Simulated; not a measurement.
## OsO₂

**What was measured.** A cell as deposited of tetragonal OsO2 (space group P4_2/mnm), temperature not stated, from the Crystallography Open Database (1971, doi:10.1107/S0567740871005466), has a, c = 4.500, 3.184 Å and 10.75 Å³/atom.

Level of theory: DFT, PBE, scalar-relativistic, collinear spin; plane waves to 420 eV with PAW datasets, Γ-centred 6×6×10 mesh, 0.05 eV Gaussian smearing. The datasets are the program's generated set soft_2.

```
Os O
1.0
     4.50602    0.00000    0.00000
     0.00000    4.50602    0.00000
     0.00000    0.00000    3.20873
Os O
2 4
Direct
  0.00000 0.00000 0.00000
  0.50000 0.50000 0.50000
  0.30823 0.30823 0.00000
  0.19177 0.80823 0.50000
  0.69177 0.69177 0.00000
  0.80823 0.19177 0.50000
```

The chain of runs began from a cell as deposited in COD, expanded in volume.

Magnetic state: non-magnetic, site spin moments none.

The geometry was relaxed with PBE and stays fixed; the gap of the first row includes a band path, the others are on their meshes. A negative pressure means that the level wants a smaller cell.

```json
{"level": "PBE", "k-mesh": "6×6×10", "gap (eV)": "metal", "P (GPa)": "0.0", "rough cost (core-min)": "–"}
```

Q: One more run on this cell gave a gap of zero (metallic), a pressure of -6.5 GPa. Which level was it?
A. PBEsol (6×6×10)
B. r²SCAN (6×6×10, 500 eV)
C. LDA (6×6×10)
D. PBE with spin–orbit coupling, moments started along [001] (6×6×10)

A: B.

Q: One more run on this cell gave a gap of zero (metallic), a pressure of -15.8 GPa. Which level was it?
A. r²SCAN (6×6×10, 500 eV)
B. LDA (6×6×10)
C. PBEsol (6×6×10)
D. PBE with spin–orbit coupling, moments started along [001] (6×6×10)

A: B.

The levels offered and not asked for:
```csv
level,k-mesh,gap (eV),P (GPa),rough cost (core-min)
"PBE with spin–orbit coupling, moments started along [001]",6×6×10,metal,1.7,3
PBEsol,6×6×10,metal,-9.2,–
```

**Why the levels differ.**

To first order a pressure P at this geometry moves the equilibrium volume by ΔV/V ≈ P/B0, with B0 = 275 GPa from PBE's equation of state: PBE with spin–orbit coupling 1.74/275.3 = +0.6 %, about 10.9 Å³/atom; r²SCAN −6.53/275.3 = −2.4 %, about 10.6 Å³/atom; PBEsol −9.24/275.3 = −3.4 %, about 10.5 Å³/atom; LDA −15.76/275.3 = −5.7 %, about 10.2 Å³/atom (from 10.86). These are estimates, not relaxations.

The database's cell has 10.75 Å³/atom; among these estimates PBE comes closest, with r²SCAN about as close.

The pressures rise from LDA over PBEsol to PBE. The gradient terms favour an uneven density and so weaken the binding; PBEsol's are smaller than PBE's, and LDA has none.

**Against experiment.** PBE gives 4.506, 3.209 Å and 10.86 Å³/atom, +1.0 % in volume (+0.3 % in length) from the database's cell. PBE usually overestimates volumes by a few per cent.

Compounds of this kind are often insulators, so the metal found may come from the functional, which lacks a U or exact exchange, or from the structure.

Pressures are a third of the stress tensor's trace; costs are rough, on shared cores (Arm Neoverse V1).
